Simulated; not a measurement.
# FeSb (P6_3/mmc): equation of state

How stiff is FeSb in PBE, and what volume does it want? The cell is scaled to several volumes.

Everything below comes from runs of the program. Logs are shortened: lines on timing, memory, paths and dates and some standing lists are left out, and cuts for length are marked.

**1. The crystal as given**

It takes space group P6_3/mmc (No. 194, hexagonal). Conventional cell: a = 4.060 Å, b = 4.060 Å, c = 5.130 Å, α = 90.00°, β = 90.00°, γ = 120.00°. Sb (site symmetry -6m2) is surrounded by 6 Fe at 2.67 Å. Around Fe (site symmetry -3m) lie 2 Fe at 2.56 Å and 6 Sb at 2.67 Å.

**2. Single point, PBE, collinear spin, ferromagnetic start, 17.21 Å³/atom (volume scaled by 0.94)**

File input.yaml:

```yaml
crystal:
  lattice:
    - [3.9771196014, 0.0, 0.0]
    - [-1.9885598007, 3.4442866087, 0.0]
    - [0.0, 0.0, 5.0252767377]
  atoms:
    - { symbol: Sb, position: [0.6666666667, 0.3333333333, 0.75] }
    - { symbol: Sb, position: [0.3333333333, 0.6666666667, 0.25] }
    - { symbol: Fe, position: [0.0, 0.0, 0.5], spin: 3.0 }
    - { symbol: Fe, position: [0.0, 0.0, 0.0], spin: 3.0 }
hamiltonian:
  xc: pbe
  pseudopotentials: { kind: paw }
magnetization:
  spin_polarized: true
kpoints:
  mp_grid: { grid: [8, 8, 5] }
scf:
  occupations: { method: fermi_dirac, width: 0.05 }
output:
  forces: true
  stress: true
  eigenvalues: true
  write_density: true
  write_potential: true
  elf: true
  volumetric_format: npy
```

Potentials or basis: built-in PAW.

Started as:

```bash
$ dft run input.yaml --threads 2 --pin off --max-ram 5120MiB --backend cpu --events-out ev --progress --plain --runs-dir out
```

The program printed:

```text
Warning: RAYON_NUM_THREADS=2 ignored (pool sized by the plan → 2); use --threads N
Engine: dft, aarch64-unknown-linux-gnu
Pseudopotentials: kind: paw
Pseudopotential: Sb, paw, valence charge 15, recommended cutoff 420 eV (normal), Sb.paw
Pseudopotential: Fe, paw, valence charge 16, recommended cutoff 420 eV (normal), Fe.paw
Functional definition: PBE
  parameter kappa = 0.804
  parameter beta = 0.06672455060314922
  exchange = pbe_x(kappa = kappa, mu = beta*pi^2/3)
  correlation = pbe_c(beta = beta)
Crystal: 4 atoms, lattice volume = 68.838 Å³
Basis set: ecut = 420 eV, 1397 PW (Γ), exchange–correlation on 54×54×72 points (8 copies of the dense FFT grid, shifted against one another)
Bands: 41, of which v1, the nominal top of the filled ones, is band 31 counted from 1 (30 counted from 0)
Symmetry: 24 space group operations
Space group: P63/mmc (ITA 194), of the structure as read, at distance tolerance 4.1e-5 Å
Magnetic group: BNS 194.263 (UNI 1493), of the structure as read, at distance tolerance 4.1e-5 Å
k-points: 30 of 320
Non-local potential: Sb, projectors of the file, l = 0: 2, l = 1: 2, l = 2: 2, l = 3: 2
Non-local potential: Fe, projectors of the file, l = 0: 3, l = 1: 2, l = 2: 3, l = 3: 1
PAW form: soft (Blöchl's): semilocal exchange-correlation on the pseudo side does not see the compensation charge
PAW one-centre angular grid: Sb, 590 points (default); XC on 64 Gauss nodes
PAW one-centre angular grid: Fe, 590 points (default); XC on 64 Gauss nodes
Initial density: superposition of atomic densities (chi_scale 0.1, normalization cell)
Starting moments: Σ|m| = 6 μB on 2 of 4 sites
Initial wavefunctions: pseudopotential atomic-orbital guess
Functional: x = pbe(κ = 0.804, μ = 0.2195149727645171), c = pbe(β = 0.06672455060314922)
iter 1 solved again at ethr=2.12e-3 eV; its pass at ethr=3.10e-3 eV (dr2=1.31e0 eV) is discarded
SCF iter   1: F=—  HF=-21927.844186 eV  |F-HF|=—  |Δ(HF+E_count)|=         —  Δρ=7.01e-2 (↑7.01e-2 ↓6.06e-2)  dr2=1.33e0  dr2_m=2.44e0  M=3.458 μB ∫|m|=4.021 μB  β_m=0.30  ethr=2.12e-3  ⟨swp⟩=1.0  Hψ=12730  notcnv=0
Mixer restart at iter 1: flushing history
preconditioner: auto → Kerker (q_TF=auto, 2.681 Å⁻¹)  [metal: Δε(μ)=0.023 eV  Ē_g=18.717 eV  σ=0.050 eV  W_gap=0.11  n_scr=22 (ndim 8)  ℏωp=30.4 eV  f_vac=0.000  D(μ)=3.99/eV (n_scr^D=40)]
spin=Collinear: Kerker preconditioning applied to the charge; magnetization (m = ρ↑ − ρ↓) channel mixes plain (no charge-response kernel on spin).
SCF iter   2: F=—  HF=-21928.377876 eV  |F-HF|=—  |Δ(HF+E_count)|=   5.34e-1  Δρ=5.52e-2 (↑4.64e-2 ↓5.52e-2)  dr2=1.34e0  dr2_m=1.47e0  M=3.297 μB ∫|m|=3.874 μB  β_m=0.65  ethr=2.12e-3  ⟨swp⟩=1.9  Hψ=2746  notcnv=0  defer=1
SCF iter   3: F=—  HF=-21930.200960 eV  |F-HF|=—  |Δ(HF+E_count)|=    1.82e0  Δρ=4.46e-2 (↑4.46e-2 ↓1.82e-2)  dr2=5.28e-1  dr2_m=4.86e-1  M=2.385 μB ∫|m|=2.962 μB  β_m=0.64  ethr=2.12e-3  ⟨swp⟩=3.1  Hψ=5469  notcnv=0  defer=53
SCF iter   4: F=—  HF=-21929.542251 eV  |F-HF|=—  |Δ(HF+E_count)|=   6.59e-1  Δρ=6.42e-3 (↑6.42e-3 ↓5.50e-3)  dr2=5.31e-2  dr2_m=1.25e-2  M=2.218 μB ∫|m|=2.736 μB  β_m=0.70  ethr=8.51e-4  ⟨swp⟩=2.3  Hψ=5076  notcnv=0  defer=174
SCF iter   5: F=—  HF=-21929.761350 eV  |F-HF|=—  |Δ(HF+E_count)|=         —  Δρ=6.39e-3 (↑6.39e-3 ↓5.31e-3)  dr2=6.48e-2  dr2_m=6.02e-4  M=2.276 μB ∫|m|=2.771 μB  β_m=0.70  ethr=8.56e-5  ⟨swp⟩=2.0  Hψ=3394  notcnv=0  defer=174
Mixer restart at iter 5: flushing history
SCF iter   6: F=—  HF=-21929.822127 eV  |F-HF|=—  |Δ(HF+E_count)|=   6.08e-2  Δρ=2.61e-3 (↑2.61e-3 ↓1.45e-3)  dr2=3.56e-3  dr2_m=1.08e-3  M=2.306 μB ∫|m|=2.806 μB  β_m=0.66  ethr=8.56e-5  ⟨swp⟩=2.1  Hψ=4640  notcnv=0  defer=174
SCF iter   7: F=—  HF=-21929.819063 eV  |F-HF|=—  |Δ(HF+E_count)|=   3.06e-3  Δρ=2.65e-3 (↑2.19e-3 ↓2.65e-3)  dr2=1.71e-2  dr2_m=5.84e-5  M=2.303 μB ∫|m|=2.802 μB  β_m=0.66  ethr=5.74e-6  ⟨swp⟩=2.0  Hψ=5093  notcnv=0  defer=174
SCF iter   8: F=—  HF=-21929.819262 eV  |F-HF|=—  |Δ(HF+E_count)|=   2.00e-4  Δρ=1.59e-3 (↑1.59e-3 ↓8.00e-4)  dr2=1.71e-3  dr2_m=1.39e-4  M=2.321 μB ∫|m|=2.825 μB  β_m=0.83  ethr=5.74e-6  ⟨swp⟩=2.1  Hψ=4778  notcnv=0  defer=175
SCF iter   9: F=—  HF=-21929.820868 eV  |F-HF|=—  |Δ(HF+E_count)|=   1.61e-3  Δρ=3.81e-4 (↑3.81e-4 ↓2.49e-4)  dr2=1.40e-4  dr2_m=5.34e-6  M=2.314 μB ∫|m|=2.818 μB  β_m=0.91  ethr=2.76e-6  ⟨swp⟩=2.0  Hψ=4358  notcnv=0  defer=172
SCF iter  10: F=—  HF=-21929.820953 eV  |F-HF|=—  |Δ(HF+E_count)|=   8.51e-5  Δρ=8.60e-5 (↑8.60e-5 ↓7.74e-5)  dr2=1.52e-5  dr2_m=5.50e-8  M=2.313 μB ∫|m|=2.816 μB  β_m=0.96  ethr=2.27e-7  ⟨swp⟩=2.0  Hψ=4315  notcnv=0  defer=172
SCF iter  11: F=—  HF=-21929.820964 eV  |F-HF|=—  |Δ(HF+E_count)|=   1.11e-5  Δρ=5.47e-5 (↑5.47e-5 ↓4.28e-5)  dr2=6.01e-6  dr2_m=2.77e-8  M=2.312 μB ∫|m|=2.815 μB  β_m=0.98  ethr=2.45e-8  ⟨swp⟩=2.0  Hψ=3178  notcnv=0  defer=172
SCF iter  12: F=—  HF=-21929.820964 eV  |F-HF|=—  |Δ(HF+E_count)|=   1.78e-8  Δρ=1.04e-5 (↑1.04e-5 ↓2.28e-6)  dr2=9.13e-8  dr2_m=1.82e-8  M=2.312 μB ∫|m|=2.815 μB  β_m=0.99  ethr=9.69e-9  ⟨swp⟩=2.0  Hψ=2889  notcnv=0  defer=172
SCF iter  13: F=-21929.820964 eV  HF=-21929.820964 eV  |F-HF|=6.73e-10  |Δ(HF+E_count)|=   1.13e-8  Δρ=1.38e-6 (↑1.03e-6 ↓1.38e-6)  dr2=9.64e-10  dr2_m=1.86e-10  M=2.312 μB ∫|m|=2.815 μB  ethr=1.47e-10  ⟨swp⟩=11.5  Hψ=16154  notcnv=0
SCF 1 converged in 13 iterations: F = -21929.820964 eV  dr2 = 9.64e-10
SCF converged after 13 iterations
Magnetization: 2.3119 μB (32.1559 up, 29.8441 down)
Absolute magnetization: 2.8162 μB (∫|ρ↑−ρ↓|, with the PAW one-centre terms)
Spin contamination: 0.0811 ħ² per cell (⟨S²⟩ above its minimum at these occupations)
Per-site moments (μB) at R_I (Å): [(-0.05258374825925412, 1.0796813276376813), (-0.05258374825925396, 1.079681327637681), (1.2557612042747708, 1.036463327150625), (1.2557612042747701, 1.036463327150625)]
Free energy (F): -21929.820964 eV
Harris-Foulkes:  -21929.820964 eV  (|F-HF|=6.73e-10)
Internal energy: -21929.794756 eV  (E = F + TS)
E sigma→0 (E₀):  -21929.807860 eV
Entropy (-TS):   -0.026208 eV (-6.552 meV/atom)
Fermi energy:    15.381166 eV
--- Per-component energies (eV) ---
  E_band       = -694.961511
  E_kinetic    = 1127.214253
  E_local      = -7742.225973  (includes V_loc(G=0)·N_el)
  E_nonlocal   = 1166.544397
  E_hartree    = 3426.258674
  E_xc         = -515.160858
  E_vxc        = -499.861468  (∫ρ·V_xc dr)
  E_paw        = -11890.299750  (= ΣΔE_a)
  E_vpaw       = -1599.150855  (= ΣTr[D̂ρ^β])
  E_aug_tail   = 0.001676  (compensation charges beyond the density's cutoff)
  E_ewald      = -7502.127175
  E_smearing   = -0.026208  (= −TS)
  E_closure    = 0.000000  (closes the sum)
  Σ components = -21929.820964   (vs F -21929.820964, Δ=0.00e0)
--- Forces (eV/Å), atoms counted from 1 ---
  atom   1  Sb     0.00000000    -0.00000000     0.00000000
  atom   2  Sb    -0.00000000     0.00000000     0.00000000
  atom   3  Fe     0.00000000     0.00000000     0.00000000
  atom   4  Fe     0.00000000     0.00000000    -0.00000000
  max |Σ_I F_I| component: 4.63e-18 eV/Å
--- Stress (GPa, compression-positive) ---
        2.407335       0.000000       0.000000
        0.000000       2.407335       0.000000
        0.000000       0.000000       0.717542
  P = ⅓ Tr σ = 1.8441 GPa (18.441 kbar)
--- Band table (eV; the first three rows and the last of 60) ---
  k-point 0 ↑: bands = ["-71.8937", "-71.8666", "-38.3466", "-38.1139", "-37.8557", "-37.8557", "-37.8305", "-37.8305", "-13.6395", "-13.6395", "-13.6189", "-13.5987", "-13.5732", "-13.5732", "-13.5535", "-13.5535", "-13.5507", "-13.5507", "2.6936", "7.4289", "9.5416", "11.5099", "11.5099", "12.4095", "12.9288", "12.9288", "13.9583", "13.9583", "14.5665", "14.5665", "16.1751", "16.1751", "16.5269", "18.5440", "18.6456", "18.6456", "19.6021", "21.5944", "22.0753", "22.0753", "24.0510"]
  k-point 1 ↑: bands = ["-71.8911", "-71.8692", "-38.3246", "-38.1363", "-37.8533", "-37.8533", "-37.8330", "-37.8330", "-13.6352", "-13.6352", "-13.6167", "-13.6004", "-13.5848", "-13.5848", "-13.5490", "-13.5490", "-13.5479", "-13.5479", "2.9313", "6.2702", "10.8953", "11.6714", "11.6714", "12.5925", "13.0476", "13.0476", "13.5994", "13.5994", "14.2548", "14.2548", "16.1531", "16.7597", "16.7597", "18.5989", "18.6030", "18.6030", "19.0930", "21.7545", "21.7545", "21.8417", "23.0848"]
  k-point 2 ↑: bands = ["-71.8843", "-71.8760", "-38.2668", "-38.1948", "-37.8470", "-37.8470", "-37.8392", "-37.8392", "-13.6228", "-13.6228", "-13.6113", "-13.6051", "-13.6046", "-13.6046", "-13.5455", "-13.5455", "-13.5442", "-13.5442", "3.6366", "4.7798", "12.1354", "12.1354", "12.6187", "12.8347", "12.8347", "12.9701", "13.3729", "13.3729", "13.8131", "13.8131", "15.8050", "16.8461", "17.7073", "17.7073", "18.3668", "18.3668", "20.4031", "21.4783", "21.4783", "21.8461", "21.9133"]
  k-point 29 ↓: bands = ["-70.4596", "-70.4509", "-36.6702", "-36.5930", "-36.5613", "-36.5608", "-36.5530", "-36.5526", "-13.6412", "-13.6391", "-13.6371", "-13.6093", "-13.6000", "-13.5992", "-13.5678", "-13.5644", "-13.5619", "-13.5581", "5.7993", "5.9724", "9.7678", "10.1192", "10.7494", "11.7396", "13.7522", "13.7664", "14.2910", "14.8597", "15.0218", "15.0303", "15.6381", "15.7453", "16.0434", "16.1551", "19.7676", "20.4439", "22.6598", "22.8003", "23.8931", "24.4581", "24.6375"]
```

It took 9.7 s on 2 threads of Arm Neoverse V1, shared host; peak memory 0.46 GiB.

Results:

```yaml
Free_energy: -21929.8210 eV
Pressure: 1.8 GPa
Band_gap_on_the_k_mesh: none (metal or under the smearing width)
Net_moment: 2.31 μB per cell
Absolute_moment: 2.82 μB per cell
Site_moments: Sb -0.05; Fe +1.26 μB
```

Caveat: only a ferromagnetic start was run, and an antiferromagnetic order may lie lower in energy.

**3. Single point, PBE, collinear spin, ferromagnetic start, 17.58 Å³/atom (volume scaled by 0.96)**

Edit input.yaml of step 2 so:

```diff
@@ -2,5 +2,5 @@
   lattice:
-    - [3.9771196014, 0.0, 0.0]
-    - [-1.9885598007, 3.4442866087, 0.0]
-    - [0.0, 0.0, 5.0252767377]
+    - [4.0051284087, 0.0, 0.0]
+    - [-2.0025642044, 3.4685429474, 0.0]
+    - [0.0, 0.0, 5.0606671765]
   atoms:
@@ -23,5 +23 @@
   eigenvalues: true
-  write_density: true
-  write_potential: true
-  elf: true
-  volumetric_format: npy
```

Potentials or basis: built-in PAW.

Started as:

```bash
$ dft run input.yaml --threads 2 --pin off --max-ram 5120MiB --backend cpu --events-out ev --progress --plain --runs-dir out
```

Run time: 8.5 s. Hardware: 2 threads of Arm Neoverse V1, shared host; peak memory 0.46 GiB.

Results (log left out):

* Free energy: -21929.8260 eV
* Pressure: -0.7 GPa
* Band gap on the k mesh: none (metal or under the smearing width)
* Net moment: 2.42 μB per cell
* Absolute moment: 2.97 μB per cell
* Site moments: Sb -0.06; Fe +1.32 μB

Caveat: only a ferromagnetic start was run, and an antiferromagnetic order may lie lower in energy.

**4. Single point, PBE, collinear spin, ferromagnetic start, 17.94 Å³/atom (volume scaled by 0.98)**

Edit input.yaml of step 3 so:

```diff
@@ -2,5 +2,5 @@
   lattice:
-    - [4.0051284087, 0.0, 0.0]
-    - [-2.0025642044, 3.4685429474, 0.0]
-    - [0.0, 0.0, 5.0606671765]
+    - [4.0327508568, 0.0, 0.0]
+    - [-2.0163754284, 3.4924646892, 0.0]
+    - [0.0, 0.0, 5.0955694324]
   atoms:
```

Started as:

```bash
$ dft run input.yaml --threads 2 --pin off --max-ram 5120MiB --backend cpu --events-out ev --progress --plain --runs-dir out
```

Wall time 9.4 s (2 threads of Arm Neoverse V1, shared host); peak memory 0.46 GiB.

Results (log left out):

```yaml
Free_energy: -21929.8108 eV
Pressure: -2.6 GPa
Band_gap_on_the_k_mesh: none (metal or under the smearing width)
Net_moment: 2.65 μB per cell
Absolute_moment: 3.24 μB per cell
Site_moments: Sb -0.06; Fe +1.44 μB
```

Caveat: only a ferromagnetic start was run, and an antiferromagnetic order may lie lower in energy.

**5. Single point, PBE, collinear spin, ferromagnetic start, 18.31 Å³/atom**

Edit input.yaml of step 4 so:

```diff
@@ -2,5 +2,5 @@
   lattice:
-    - [4.0327508568, 0.0, 0.0]
-    - [-2.0163754284, 3.4924646892, 0.0]
-    - [0.0, 0.0, 5.0955694324]
+    - [4.06, 0.0, 0.0]
+    - [-2.03, 3.5160631394, 0.0]
+    - [0.0, 0.0, 5.13]
   atoms:
```

Started as:

```bash
$ dft run input.yaml --threads 2 --pin off --max-ram 5120MiB --backend cpu --events-out ev --progress --plain --runs-dir out
```

It took 9.3 s on 2 threads of Arm Neoverse V1, shared host; peak memory 0.46 GiB.

Results (log left out):

```
Free energy            : -21929.7808 eV
Pressure               : -3.9 GPa
Band gap on the k mesh : none (metal or under the smearing width)
Net moment             : 2.97 μB per cell
Absolute moment        : 3.59 μB per cell
Site moments           : Sb -0.07; Fe +1.61 μB
```

Caveat: only a ferromagnetic start was run, and an antiferromagnetic order may lie lower in energy.

**6. Single point, PBE, collinear spin, ferromagnetic start, 18.67 Å³/atom (volume scaled by 1.02)**

Edit input.yaml of step 5 so:

```diff
@@ -2,5 +2,5 @@
   lattice:
-    - [4.06, 0.0, 0.0]
-    - [-2.03, 3.5160631394, 0.0]
-    - [0.0, 0.0, 5.13]
+    - [4.0868882008, 0.0, 0.0]
+    - [-2.0434441004, 3.5393490044, 0.0]
+    - [0.0, 0.0, 5.1639745]
   atoms:
```

Potentials or basis: built-in PAW.

Started as:

```bash
$ dft run input.yaml --threads 2 --pin off --max-ram 5120MiB --backend cpu --events-out ev --progress --plain --runs-dir out
```

Run time: 9.7 s. Hardware: 2 threads of Arm Neoverse V1, shared host; peak memory 0.47 GiB.

It converged, with:

```yaml
Free_energy: -21929.7392 eV
Pressure: -5.2 GPa
Band_gap_on_the_k_mesh: none (metal or under the smearing width)
Net_moment: 3.21 μB per cell
Absolute_moment: 3.86 μB per cell
Site_moments: Sb -0.07; Fe +1.73 μB
```

Caveat: only a ferromagnetic start was run, and an antiferromagnetic order may lie lower in energy.

**7. Single point, PBE, collinear spin, ferromagnetic start, 19.04 Å³/atom (volume scaled by 1.04)**

Edit input.yaml of step 6 so:

```diff
@@ -2,5 +2,5 @@
   lattice:
-    - [4.0868882008, 0.0, 0.0]
-    - [-2.0434441004, 3.5393490044, 0.0]
-    - [0.0, 0.0, 5.1639745]
+    - [4.1134271795, 0.0, 0.0]
+    - [-2.0567135898, 3.5623324341, 0.0]
+    - [0.0, 0.0, 5.1975077416]
   atoms:
```

Started as:

```bash
$ dft run input.yaml --threads 2 --pin off --max-ram 5120MiB --backend cpu --events-out ev --progress --plain --runs-dir out
```

Wall time 10 s (2 threads of Arm Neoverse V1, shared host); peak memory 0.47 GiB.

Results (log left out):

```
Free energy            : -21929.6867 eV
Pressure               : -6.3 GPa
Band gap on the k mesh : none (metal or under the smearing width)
Net moment             : 3.41 μB per cell
Absolute moment        : 4.09 μB per cell
Site moments           : Sb -0.07; Fe +1.84 μB
```

Caveat: only a ferromagnetic start was run, and an antiferromagnetic order may lie lower in energy.

**8. Single point, PBE, collinear spin, ferromagnetic start, 19.41 Å³/atom (volume scaled by 1.06)**

Edit input.yaml of step 7 so:

```diff
@@ -2,5 +2,5 @@
   lattice:
-    - [4.1134271795, 0.0, 0.0]
-    - [-2.0567135898, 3.5623324341, 0.0]
-    - [0.0, 0.0, 5.1975077416]
+    - [4.139628059, 0.0, 0.0]
+    - [-2.0698140295, 3.5850230614, 0.0]
+    - [0.0, 0.0, 5.230613779]
   atoms:
```

Started as:

```bash
$ dft run input.yaml --threads 2 --pin off --max-ram 5120MiB --backend cpu --events-out ev --progress --plain --runs-dir out
```

Wall time 10 s (2 threads of Arm Neoverse V1, shared host); peak memory 0.47 GiB.

The run converged. Its results:

- Free energy: -21929.6269 eV
- Pressure: -6.7 GPa
- Band gap on the k mesh: none (metal or under the smearing width)
- Net moment: 3.76 μB per cell
- Absolute moment: 4.44 μB per cell
- Site moments: Sb -0.07; Fe +2.01 μB

Caveat: only a ferromagnetic start was run, and an antiferromagnetic order may lie lower in energy.

**9. Equation of state, PBE, collinear spin, ferromagnetic start**

Potentials or basis: built-in PAW.

This step only gathers the single runs of the series.

Results:

```yaml
Equilibrium_volume: "17.47 Å³/atom (rough: see the caveat)"
Bulk_modulus_at_fixed_shape_and_positions: 104 GPa (rough)
```

Energy against volume, from the lowest point:
```
volume (Å³/atom)  energy (meV/atom)
          17.209               1.25
          17.576               0.00
          17.942               3.80
          18.308              11.29
          18.674              21.69
          19.040              34.83
          19.406              49.77
```

Caveat: the fit is doubtful: noisy points or a state that changes with volume; the cell was scaled at fixed shape and fractional positions, which overstates the stiffness of a crystal with free parameters, most of all of layers and chains. Spin-orbit coupling is left out, which matters for the levels of Sb.
